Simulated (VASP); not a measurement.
A run of VASP 6.6.1:

File INCAR:

```
ALGO = Normal ; EDIFF = 1E-6
ENCUT = 520 ; GGA = PE
ISIF = 2 ; ISMEAR = 0
LASPH = True ; LCHARG = False
LREAL = False ; LWAVE = False
NBANDS = 19 ; NELM = 100
PREC = Accurate ; SIGMA = 0.02
```

The input KPOINTS:

```
k-points
0
Gamma
  6 6 6
```

POSCAR

```
K2Te
1.0
    0.0000000000      4.1710115600      4.1710115600
    4.1710115600      0.0000000000      4.1710115600
    4.1710115600      4.1710115600      0.0000000000
K Te
2 1
Direct
    0.2500000000      0.2500000000      0.2500000000
    0.7500000000      0.7500000000      0.7500000000
    0.0000000000      0.0000000000      0.0000000000
```

Potentials or basis: VASP PAW PBE potentials, release 64 (K_sv, Te).

Command:

```bash
$ cat potpaw_PBE.64/K_sv/POTCAR potpaw_PBE.64/Te/POTCAR > POTCAR
$ mpirun -np 1 vasp_std > vasp.out
```

Hardware: 1 thread of Intel(R) Xeon(R) Platinum 8488C (Sapphire Rapids), with other jobs on the host.

**Question.** Estimate the wall time of this run.

**Answer.** It took 48 s on 1 thread of Intel(R) Xeon(R) Platinum 8488C (Sapphire Rapids), with other jobs on the host, peak memory 0.32 GiB. Counts: scf iterations 14, k points 16.
